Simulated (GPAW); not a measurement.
# ZnPt (P4/mmm) in GPAW: further runs

One crystal, ZnPt, is run at these levels: revPBE, BLYP; tasks: band structure.

All numbers are computed with GPAW 26.7.0; they aren't measurements. Logs are shortened: lines on timing, memory, paths and dates and some standing lists are left out, and cuts for length are marked. The log counts tension as positive stress, the text compression.

### 1 The structure

It takes space group P4/mmm (No. 123, tetragonal). The conventional cell has a = 2.864 Å, b = 2.864 Å, c = 3.510 Å, α = 90.00°, β = 90.00°, γ = 90.00°. Pt (site symmetry 4/mmm) is surrounded by 8 Zn at 2.68 Å and 4 Pt at 2.86 Å. Zn (site symmetry 4/mmm) has 8 Pt at 2.68 Å and 4 Zn at 2.86 Å as nearest neighbours.

### 2 Band structure, revPBE

Contents of run.py:

```python
from ase import Atoms
from ase.dft.bandgap import bandgap
from ase.io import write
from ase.units import GPa
from gpaw import GPAW, PW

atoms = Atoms(['Pt', 'Zn'],
              cell=[[2.864, 0.0, 0.0],
                    [0.0, 2.864, 0.0],
                    [0.0, 0.0, 3.51]],
              scaled_positions=[[0.0, 0.0, 0.0],
                                [0.5, 0.5, 0.5]],
              pbc=True)

calc = GPAW(mode=PW(600),
            xc='revPBE',
            kpts={'size': (9, 9, 8), 'gamma': True},
            occupations={'name': 'fermi-dirac', 'width': 0.05},
            nbands=25,
            convergence={'density': 1e-05, 'energy': 1e-05},
            maxiter=150,
            txt='gpaw.txt')
atoms.calc = calc
energy = atoms.get_potential_energy()
forces = atoms.get_forces()
stress = atoms.get_stress()
calc.write('gs.gpw')
write('result.traj', atoms)
print(f'Energy: {energy:.6f} eV')
print('Forces (eV/A):')
print(forces.round(4))
print('Stress (GPa):', (stress / GPa).round(3))
print('Fermi level:', round(calc.get_fermi_level(), 4), 'eV')
print(f'Gap: {bandgap(calc)[0]:.4f} eV, direct: {bandgap(calc, direct=True)[0]:.4f} eV')

path = atoms.cell.bandpath('GXMGZRAZ,XR,MA', npoints=60, eps=1e-4)
bs_calc = calc.fixed_density(kpts=path, symmetry='off', nbands=36,
                             convergence={'bands': 'CBM+6.0', 'eigenstates': 1e-6}, txt='bands.txt')
bs = bs_calc.band_structure()
bs.write('bs.json')
print(f'Gap on the path: {bandgap(bs_calc)[0]:.4f} eV')
```

Potentials or basis: the program's PAW data sets (release 1.2.1) made for this functional, pw.

The run is started by

```sh
$ OMP_NUM_THREADS=1 python run.py
```

gpaw.txt:

```text
__  _  _
 | _ |_)|_||  |
 |__||  | ||/\| - 26.7.0

Input parameters:
  mode=PW(ecut=600.0),
  convergence={'density': 1e-05, 'energy': 1e-05},
  kpts=MonkhorstPack(size=(9, 9, 8), gamma=True),
  maxiter=150,
  nbands=25,
  occupations=Occupations(name='fermi-dirac', width=0.05),
  xc=XC(name='revPBE')

Diagonalizing LCAO Hamiltonian
Converting LCAO to pw mode
   .------.
  /|      |
 * |      |
 | | Zn   |
 | .------.
 |/      /
 Pt-----*

Atoms  # Å, Bohr magnetons
|   | symbol |        x |        y |        z |    initial magnetic moments |
|---|--------|----------|----------|----------|-----------------------------|
| 0 |     Pt | 0.000000 | 0.000000 | 0.000000 | ( 0.0000,  0.0000,  0.0000) |
| 1 |     Zn | 1.432000 | 1.432000 | 1.755000 | ( 0.0000,  0.0000,  0.0000) |

Unit cell  # Å
| periodic |        x |        y |        z |  lengths |    angles |
|----------|----------|----------|----------|----------|-----------|
|      yes | 2.864000 | 0.000000 | 0.000000 | 2.864000 | 90.000000 |
|      yes | 0.000000 | 2.864000 | 0.000000 | 2.864000 | 90.000000 |
|      yes | 0.000000 | 0.000000 | 3.510000 | 3.510000 | 90.000000 |

Number of symmetries: 16
Symmetry operations  # r_c * U_cc + t_c -> r_c
|    | kind |            matrix            |
|----|------|------------------------------|
|  0 |  E   |  1, 0, 0,  0, 1, 0,  0, 0, 1 |
|  1 |  σ   |  1, 0, 0,  0, 1, 0,  0, 0,-1 |
|  2 |  σ   |  1, 0, 0,  0,-1, 0,  0, 0, 1 |
|  3 |  C2  |  1, 0, 0,  0,-1, 0,  0, 0,-1 |
|  4 |  σ   |  0, 1, 0,  1, 0, 0,  0, 0, 1 |
|  5 |  C2  |  0, 1, 0,  1, 0, 0,  0, 0,-1 |
|  6 |  C4  |  0, 1, 0, -1, 0, 0,  0, 0, 1 |
|  7 |  S4  |  0, 1, 0, -1, 0, 0,  0, 0,-1 |
|  8 |  C4  |  0,-1, 0,  1, 0, 0,  0, 0, 1 |
|  9 |  S4  |  0,-1, 0,  1, 0, 0,  0, 0,-1 |
| 10 |  σ   |  0,-1, 0, -1, 0, 0,  0, 0, 1 |
| 11 |  C2  |  0,-1, 0, -1, 0, 0,  0, 0,-1 |
| 12 |  σ   | -1, 0, 0,  0, 1, 0,  0, 0, 1 |
| 13 |  C2  | -1, 0, 0,  0, 1, 0,  0, 0,-1 |
| 14 |  C2  | -1, 0, 0,  0,-1, 0,  0, 0, 1 |
| 15 |  i   | -1, 0, 0,  0,-1, 0,  0, 0,-1 |

BZ-sampling:
  Number of BZ points: 648
  Number of IBZ points: 75

  Monkhorst-Pack size: [9, 9, 8]
  Monkhorst-Pack shift: [0.0, 0.0, 0.0625]

K-points  # in reciprocal-cell coordinates
|     |                                coordinates |     weight |
|-----|--------------------------------------------|------------|
|   0 | (  0.00000000,   0.00000000,   0.00000000) | 0.00154321 |
|   1 | (  0.00000000,   0.00000000,   0.12500000) | 0.00308642 |
|   2 | (  0.00000000,   0.00000000,   0.25000000) | 0.00308642 |
|   3 | (  0.00000000,   0.00000000,   0.37500000) | 0.00308642 |
|   4 | (  0.00000000,   0.00000000,   0.50000000) | 0.00154321 |
|   5 | (  0.11111111,   0.00000000,   0.00000000) | 0.00617284 |
|   6 | (  0.11111111,   0.00000000,   0.12500000) | 0.01234568 |
|   7 | (  0.11111111,   0.00000000,   0.25000000) | 0.01234568 |
|   8 | (  0.11111111,   0.00000000,   0.37500000) | 0.01234568 |
|   9 | (  0.11111111,   0.00000000,   0.50000000) | 0.00617284 |
| ... |                                            |            |
|  74 | (  0.44444444,   0.44444444,   0.50000000) | 0.00617284 |

Plane wave coefficients: 976
Cutoff: 600.0 eV

Spin-components: 1 (collinear spins)
Bands:           25
Projectors:      12
Spin-degeneracy: 2
Datatype:        complex128

Parallelization:
  kpt:    1
  domain: 1
  band:   1

Density:
  Valence electrons: 28.0
  Components: 1
  Grid points: [18 18 20]
  Charge: 0.0  # |e|

Potential:
  Grid points: [18 18 20]

species:
  Pt:
    name:    Platinum
    Z:       78.0
    valence: 16
    core:    62
    charge:  0.0  # [|e|]
    compensation charges:
      type: gauss
      rc: 0.41  # [Å]
      lmax: 2
    cutoffs:
      filter: 2.26  # [Å]
      core: 2.26  # [Å]
    projectors
    | kind |    occ | energy [eV] | rcut [Å] |
    |------|--------|-------------|----------|
    |   6s |  1.000 |      -5.525 |    1.307 |
    |   5p |  6.000 |     -55.970 |    1.371 |
    |   6p |  0.000 |      -0.816 |    1.371 |
    |   5d |  9.000 |      -6.085 |    1.307 |
    |    s |        |      21.686 |    1.307 |
    |    d |        |      21.126 |    1.307 |

    Using partial waves for Pt as LCAO basis

  Zn:
    name:    Zinc
    Z:       30.0
    valence: 12
    core:    18
    charge:  0.0  # [|e|]
    compensation charges:
      type: gauss
      rc: 0.37  # [Å]
      lmax: 2
    cutoffs:
      filter: 2.14  # [Å]
      core: 2.28  # [Å]
    projectors
    | kind |    occ | energy [eV] | rcut [Å] |
    |------|--------|-------------|----------|
    |   4s |  2.000 |      -5.896 |    1.286 |
    |   4p |  0.000 |      -1.089 |    1.270 |
    |   3d | 10.000 |     -10.079 |    1.180 |
    |    s |        |      21.315 |    1.286 |
    |    p |        |      26.122 |    1.270 |
    |    d |        |      17.133 |    1.180 |

    Using partial waves for Zn as LCAO basis

Reference energy: -549251.145479  # eV

eigensolver:
  PPCG
  Converge bands: occupied
  niter=2

density mixing:
  MSR1-Mixer
  Pratt-step length: 0.05
  Maximum mixing coefficient: 0.75
  Old densities: 10
  SVD Regularization: 0.005
  Good broyden scale: 1.0
  Trust region scale: 1.0
  Backstep threshold: 4.0
  History deletion threshold: 6.0
  Fourier metric: weight=20.0, sigma=0.015

occupation numbers:
  Fermi-Dirac:
    width: 0.0500  # eV

poisson solver:
  ecut: 4800.0  # eV

xc functional:
  name: revPBE with 2 nearest neighbor stencil

convergence criteria:
- Maximum integral of absolute [dens]ity change: 1e-05 electrons / valence electron
- Maximum [total energy] change in last 3 cyles: 1e-05 eV / valence electron
- Maximum integral of absolute [eigenst]ate change: 4e-08 eV^2 / valence electron
maximum number of iterations: 150

SCF iterations
|iter     | |      energy | eigst |  dens |
|---------|-|-------------|-------|-------|
|iter:   1| |   -8.205674 | +0.28 |       |
|iter:   2| |   -8.127071 | -2.62 | -1.31 |
|iter:   3| |   -7.881802 | -1.91 | -1.36 |
|iter:   4| |   -7.882500 | -3.02 | -1.94 |
|iter:   5| |   -7.884017 | -3.36 | -2.39 |
|iter:   6| |   -7.884192 | -4.42 | -2.81 |
|iter:   7| |   -7.884422 | -4.59 | -3.23 |
|iter:   8| |   -7.884434c| -5.89 | -3.98 |
|iter:   9| |   -7.884436c| -6.58 | -4.42 |
|iter:  10| |   -7.884436c| -8.09c| -4.98 |
|iter:  11| |   -7.884436c| -8.66c| -5.39c|

Converged in 11 steps
Energy contributions relative to reference atoms: (reference = -549251.145479)

Energy contributions:
  Kinetic:          -3.091211
  Coulomb:           3.338528
  Zero:             -0.555924
  External:          0.000000
  Xc:               -7.574049
  Entropy:          -0.003559
  Spinorbit:         0.000000
  ----------------------------
  Free energy:      -7.886216
  Extrapolated:     -7.884436

dipole moment: (-9.738516, -9.738516, -11.935123)  # |e|*Ang

Fermi level: 9.834
Eigenvalues  # (at kpt = [0.000, 0.000, 0.000])
| band index |      eig [eV] | occ [0-2] |
|------------|---------------|-----------|
|          0 |       -42.754 |     2.000 |
|        ... |               |           |
|          6 |         2.908 |     2.000 |
|          7 |         2.908 |     2.000 |
|          8 |         3.127 |     2.000 |
|          9 |         5.265 |     2.000 |
|         10 |         5.836 |     2.000 |
|         11 |         8.284 |     2.000 |
|         12 |         8.284 |     2.000 |
|         13 |         8.849 |     2.000 |
|         14 |        12.311 |     0.000 |
|         15 |        18.270 |     0.000 |
|         16 |        18.270 |     0.000 |
|         17 |        18.772 |     0.000 |
|         18 |        24.777 |     0.000 |
|         19 |        25.305 |     0.000 |
|         20 |        27.462 |     0.000 |
|         21 |        30.372 |     0.000 |
|        ... |               |           |
|         24 |        36.157 |     0.000 |

No gap
No difference between direct/indirect transitions

Forces  # eV/Ang
|        x |        y |       z |
|----------|----------|---------|
| -0.00000 | -0.00000 | 0.00000 |  # Pt   0
|  0.00000 |  0.00000 | 0.00000 |  # Zn   1

Stress tensor  # eV/Ang^3
|         x |         y |         z |
|-----------|-----------|-----------|
| -0.037490 |  0.000000 |  0.000000 |
|  0.000000 | -0.037490 |  0.000000 |
|  0.000000 |  0.000000 | -0.030275 |

# Writing to gs.gpw (mode='')
```

Run time: 46 s. Hardware: 1 thread of Arm Neoverse V2, shared host; peak memory 0.24 GiB.

What came out:

* Free energy: -7.8862 eV
* Pressure: 5.6 GPa
* Band gap along the path: none (metal or under the smearing width)

Levels at the corners of the path, in eV from the Fermi level:
| point | band 10 | band 11 | band 12 | band 13 | band 14 | band 15 | band 16 | band 17 |
| --- | --- | --- | --- | --- | --- | --- | --- | --- |
| Γ | -4.57 | -4.00 | -1.55 | -1.55 | -0.99 | 2.48 | 8.44 | 8.44 |
| X | -4.26 | -4.25 | -4.11 | -2.66 | -1.64 | 1.13 | 9.14 | 9.74 |
| M | -2.64 | -2.59 | -2.59 | -0.37 | -0.37 | 0.13 | 5.13 | 5.59 |
| Γ | -4.57 | -4.00 | -1.55 | -1.55 | -0.99 | 2.48 | 8.44 | 8.44 |
| Z | -5.90 | -4.89 | -2.43 | -2.43 | -1.94 | -1.05 | 12.35 | 13.70 |
| R | -4.18 | -2.12 | -1.86 | -1.62 | -1.27 | -1.26 | 3.14 | 4.18 |
| A | -5.07 | -5.07 | -1.34 | 0.14 | 2.82 | 5.15 | 5.15 | 5.48 |
| Z | -5.90 | -4.89 | -2.43 | -2.43 | -1.94 | -1.05 | 12.35 | 13.70 |
| X | -4.26 | -4.25 | -4.11 | -2.66 | -1.64 | 1.13 | 9.14 | 9.74 |
| R | -4.18 | -2.12 | -1.86 | -1.62 | -1.27 | -1.26 | 3.14 | 4.18 |
| M | -2.64 | -2.59 | -2.59 | -0.37 | -0.37 | 0.13 | 5.13 | 5.59 |
| A | -5.07 | -5.07 | -1.34 | 0.14 | 2.82 | 5.15 | 5.15 | 5.48 |

Caveat: spin-orbit coupling is left out, which moves the levels of the heavy elements.

### 3 Band structure, BLYP

Changes to run.py since step 2:

```diff
@@ -4,3 +4,5 @@
 from ase.units import GPa
-from gpaw import GPAW, PW
+from gpaw import GPAW, PW, setup_paths
+
+setup_paths.insert(0, '.')
 
@@ -15,3 +17,3 @@
 calc = GPAW(mode=PW(600),
-            xc='revPBE',
+            xc='BLYP',
             kpts={'size': (9, 9, 8), 'gamma': True},
@@ -20,2 +22,3 @@
             convergence={'density': 1e-05, 'energy': 1e-05},
+            eigensolver='davidson',
             maxiter=150,
```

Potentials or basis: PAW data sets generated in the run's folder for this functional, pw.

The run is started by

```sh
$ gpaw-setup -f BLYP Pt Zn
$ OMP_NUM_THREADS=1 python run.py
```

Run time: 46 s. Hardware: 1 thread of Arm Neoverse V2, shared host; peak memory 0.24 GiB.

The run converged. Its results:

```yaml
Free_energy: -6.7836 eV
Pressure: 12.1 GPa
Band_gap_along_the_path: none (metal or under the smearing width)
```

Stress tensor (GPa, compression positive):
```
12.54  0.00  0.00
 0.00 12.54  0.00
 0.00  0.00 11.14
```

Levels at the corners of the path, in eV from the Fermi level:
```csv
point,band 10,band 11,band 12,band 13,band 14,band 15,band 16,band 17
Γ,-4.61,-4.03,-1.60,-1.60,-1.04,2.49,8.34,8.34
X,-4.27,-4.25,-4.18,-2.70,-1.69,1.09,9.27,9.83
M,-2.66,-2.64,-2.64,-0.27,-0.27,0.09,5.07,5.26
Γ,-4.61,-4.03,-1.60,-1.60,-1.04,2.49,8.34,8.34
Z,-6.01,-4.90,-2.47,-2.47,-1.98,-1.10,12.65,13.51
R,-4.23,-2.16,-1.72,-1.67,-1.30,-1.11,3.06,3.98
A,-5.06,-5.06,-1.38,0.10,2.43,5.28,5.28,5.69
Z,-6.01,-4.90,-2.47,-2.47,-1.98,-1.10,12.65,13.51
X,-4.27,-4.25,-4.18,-2.70,-1.69,1.09,9.27,9.83
R,-4.23,-2.16,-1.72,-1.67,-1.30,-1.11,3.06,3.98
M,-2.66,-2.64,-2.64,-0.27,-0.27,0.09,5.07,5.26
A,-5.06,-5.06,-1.38,0.10,2.43,5.28,5.28,5.69
```

Caveat: spin-orbit coupling is left out, which moves the levels of the heavy elements.
